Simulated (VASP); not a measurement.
Set up this calculation in VASP 6.6.1, as the native input.

| Property | Result |
| --- | --- |
| Task | atomic charges |
| Functional | SCAN0 |
| Potentials or basis | VASP PAW PBE potentials, release 64 (Tl_d, Cl) |
| Cutoff | 520 eV |
| k mesh | 4 × 4 × 4 |
| Occupations | tetrahedron |
| Spin | no spin polarisation |
| Grid for exact exchange (PRECFOCK) | Fast |
| Exchange at q = 0 | truncated |
| Further INCAR settings | ALGO = Normal; EDIFF = 1e-07 |

Crystal: TlCl.

```
Tl Cl
1.0
     3.83400    0.00000    0.00000
     0.00000    3.83400    0.00000
     0.00000    0.00000    3.83400
Tl Cl
1 1
Direct
  0.01758 0.99963 0.00613
  0.48228 0.49841 0.50897
```

The cell isn't the ideal one: atoms moved at random, drawn with an rms of 0.1 Å.

One way to write it, as run:

POSCAR

```
TlCl
1.0
    3.8340000000      0.0000000000      0.0000000000
    0.0000000000      3.8340000000      0.0000000000
    0.0000000000      0.0000000000      3.8340000000
Tl Cl
1 1
Cartesian
    0.0673863840     -0.0014262480      0.0234985860
    1.8490653540      1.9109001060      1.9513833120
```

INCAR.step1

```
PREC = Accurate
ENCUT = 520
EDIFF = 1E-5
ISMEAR = -5
SIGMA = 0.05
LREAL = False
LASPH = True
NELM = 60
ALGO = Normal
ISIF = 2
LWAVE = True
LCHARG = False
GGA = PE
```

INCAR.step2

```
PREC = Accurate
ENCUT = 520
EDIFF = 1E-7
ISMEAR = -5
SIGMA = 0.05
LREAL = False
LASPH = True
NELM = 60
ALGO = Normal
ISIF = 2
LWAVE = False
LCHARG = False
METAGGA = SCAN
LHFCALC = True
AEXX = 0.25
LMIXTAU = True
PRECFOCK = Fast
HFRCUT = -1
LORBIT = 10
ISTART = 1
```

KPOINTS

```
Automatic mesh
0
Gamma
  4 4 4
```

Potentials or basis: VASP PAW PBE potentials, release 64 (Tl_d, Cl).

Run with:

```bash
$ cat potpaw_PBE.64/Tl_d/POTCAR potpaw_PBE.64/Cl/POTCAR > POTCAR
$ cp INCAR.step1 INCAR
$ mpirun -np 1 vasp_std > vasp.out
$ cp INCAR.step2 INCAR
$ mpirun -np 1 vasp_std > vasp.out
```

Results of the run:

| Quantity | Value |
| --- | --- |
| Pressure | 0.1 GPa |
| Largest force | 0.022 eV/Å |
| Band gap on the k mesh | 3.76 eV, indirect (least direct gap 3.78 eV) |
| Valence electrons inside the program's atomic spheres | Tl 11.15; Cl 5.14 |

Caveat: the PAW data sets were made with another functional, which shifts forces and pressure a little; spin-orbit coupling is left out, which as a rule narrows the gap of such compounds by several tenths of an eV.

Run time: 5.6 min on 1 thread of Intel(R) Xeon(R) Platinum 8488C (Sapphire Rapids), with other jobs on the host, peak memory 0.19 GiB.
